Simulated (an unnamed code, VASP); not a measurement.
**One calculation of TiTe, two programs**

The input run.py:

```python
from ase import Atoms
from ase.calculators.vasp import Vasp
from ase.dft.bandgap import bandgap

atoms = Atoms(
    ['Te', 'Te', 'Ti', 'Ti'],
    cell=[[3.842, 0.0, 0.0], [-1.921, 3.3272696013, 0.0], [0.0, 0.0, 6.403]],
    scaled_positions=[[0.6666666667, 0.3333333333, 0.75], [0.3333333333, 0.6666666667, 0.25], [0.0, 0.0, 0.5], [0.0, 0.0, 0.0]],
    pbc=True,
)
calc = Vasp(
    directory='calc',
    xc='pbesol',
    pp='PBE',
    setups='materialsproject',
    prec='Accurate',
    encut=520,
    ediff=1e-06,
    ismear=0,
    sigma=0.02,
    lreal=False,
    lasph=True,
    nelm=60,
    algo='Normal',
    isif=2,
    lwave=False,
    lcharg=False,
    kpts=[8, 8, 4],
    gamma=True,
    nbands=24,
)
atoms.calc = calc

print('energy (eV):', atoms.get_potential_energy())
print('free energy (eV):', atoms.get_potential_energy(force_consistent=True))
print('forces (eV/A):')
print(atoms.get_forces())
print('stress (eV/A^3, Voigt):', atoms.get_stress())
print('Fermi level (eV):', calc.get_fermi_level())
gap, top, bottom = bandgap(calc)
print('band gap (eV):', gap, 'from (spin, k, band)', top, 'to', bottom)
```

Contents of input.yaml:

```yaml
crystal:
  lattice:
    - [3.842, 0.0, 0.0]
    - [-1.921, 3.3272696013, 0.0]
    - [0.0, 0.0, 6.403]
  atoms:
    - { symbol: Te, position: [0.6666666667, 0.3333333333, 0.75] }
    - { symbol: Te, position: [0.3333333333, 0.6666666667, 0.25] }
    - { symbol: Ti, position: [0.0, 0.0, 0.5] }
    - { symbol: Ti, position: [0.0, 0.0, 0.0] }
hamiltonian:
  xc: pbesol
  pseudopotentials: { kind: paw }
kpoints:
  mp_grid: { grid: [8, 8, 4] }
scf:
  occupations: { method: gaussian, width: 0.02 }
output:
  forces: true
  stress: true
  eigenvalues: true
  write_density: true
  write_potential: true
  elf: true
  volumetric_format: npy
```

Alike in both runs: task single point; functional PBEsol; k mesh 8 × 8 × 4; occupations gaussian, width 0.02 eV; no spin polarisation.

|  | VASP | unnamed code |
| --- | --- | --- |
| version | VASP 6.6.1 | unnamed code |
| potentials or method | VASP PAW PBE potentials, release 64 (Te, Ti_pv) | unnamed-code PAW |
| plane-wave cutoff (eV) | 520 | 420 |
| valence electrons in the cell | 32 | 56 |

The unnamed code gave:

- gap on the k mesh at the Fermi level (eV): none
- pressure (GPa): 3.4
- largest component of the traceless stress (GPa): 3.20

Q: What did VASP give for the same quantities?

A: gap on the k mesh at the Fermi level (eV): none; pressure (GPa): 3.5; largest component of the traceless stress (GPa): 3.23.

A gap of «none» marks a metal or a gap that the smearing closes. The two sets of potentials don't hold the same shells in valence.

Caveats: the PAW data sets were made with another functional, which shifts forces and pressure a little (VASP); the PAW data sets come from PBE, with cores solved anew for the run's functional, which leaves a small shift of forces and pressure (unnamed code). The runs have no spin-orbit coupling, so splittings on Te are missing.

How long it took:

|  | VASP | unnamed code |
| --- | --- | --- |
| wall time | not given | 3.7 s |
| run on | 1 core | 2 threads |
| processor | Intel Xeon 6975P-C (Granite Rapids) | Intel Xeon Platinum 8175M (Skylake/Cascade Lake) |
| launch command | `python run.py` | `dft run input.yaml --threads 2 --pin off --max-ram 5632MiB --backend cpu --events-out ev --progress --plain --runs-dir out` |

Each run was timed once on a shared host, so it is rough. A run may also have computed things that aren't shown. The unnamed code was a development build.
